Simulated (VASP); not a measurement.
TaS2:

```
Ta S
1.0
     3.33852    0.00000    0.00000
    -1.66926    2.89124    0.00000
     0.00000    0.00000   12.55107
Ta S
2 4
Direct
  0.00000 0.00000 0.75000
  0.00000 0.00000 0.25000
  0.33333 0.66667 0.37347
  0.66667 0.33333 0.87347
  0.66667 0.33333 0.62653
  0.33333 0.66667 0.12653
```

The cell is a database's computed one.

```yaml
Program: VASP 6.6.1
Task: relaxation of cell and atoms
Functional: LDA
Potentials_or_basis: VASP PAW LDA potentials, release 64 (Ta_pv, S)
Cutoff: 600 eV
k_mesh: 9 × 9 × 3
Occupations: fermi-dirac, width 0.05 eV
Spin: no spin polarisation
```

At the start: pressure -5.2 GPa; volume 20.19 Å³/atom.

Problem. Where does the relaxation end?

Solution. Over 24 steps the energy falls by 28.2 meV/atom and the volume is 17.88 Å³/atom (-11.5 %); space group P6_3/mmc (No. 194, to 0.05 Å).

The path:
```tsv
step	energy change (eV)	largest force (eV/Å)	pressure (GPa)	volume (Å³)
1	0.0000	0.2371	-5.19	121.15
2	0.1383	1.4930	10.01	110.02
3	-0.0785	0.3586	-0.18	116.81
4	-0.0946	0.1046	-0.30	115.79
5	-0.0947	0.0910	-0.30	115.74
6	-0.1023	0.1222	-0.01	114.92
7	-0.1209	0.2209	0.96	112.49
8	-0.1325	0.4254	3.28	107.67
9	-0.1336	0.4186	3.25	107.59
10	-0.1368	0.3984	3.17	107.38
11	-0.1424	0.3574	3.01	106.94
12	-0.1511	0.2757	2.72	106.07
13	-0.1551	0.1109	2.31	104.31
14	-0.1559	0.1603	2.41	104.81
15	-0.1599	0.1255	1.98	105.21
16	-0.1672	0.0224	0.74	106.41
17	-0.1618	0.1772	-1.56	108.84
18	-0.1683	0.0348	0.06	107.12
19	-0.1685	0.0266	0.05	107.13
20	-0.1690	0.0014	0.06	107.18
21	-0.1688	0.0489	0.06	107.28
22	-0.1691	0.0182	0.06	107.22
23	-0.1691	0.0113	0.00	107.25
24	-0.1691	0.0060	-0.05	107.27
```

Final structure:
```xyz
6
Lattice="3.2739 0.0000 0.0000 -1.6369 2.8353 0.0000 0.0000 0.0000 11.5564" Properties=species:S:1:pos:R:3 pbc="T T T"
Ta    0.0000    0.0000    8.6673
Ta    3.2739    0.0000    2.8891
S     0.0000    1.8902    4.4409
S     1.6369    0.9451   10.2191
S     1.6369    0.9451    7.1155
S     0.0000    1.8902    1.3373
```

Timing: the LDA cell relaxation behind this (6 atoms in its input) needed 25 min of wall time on one MPI rank of AMD EPYC 7R13 (Zen 3). Command: `mpirun -np 1 vasp_std > vasp.out`. The host was shared with other jobs, which can slow a run.
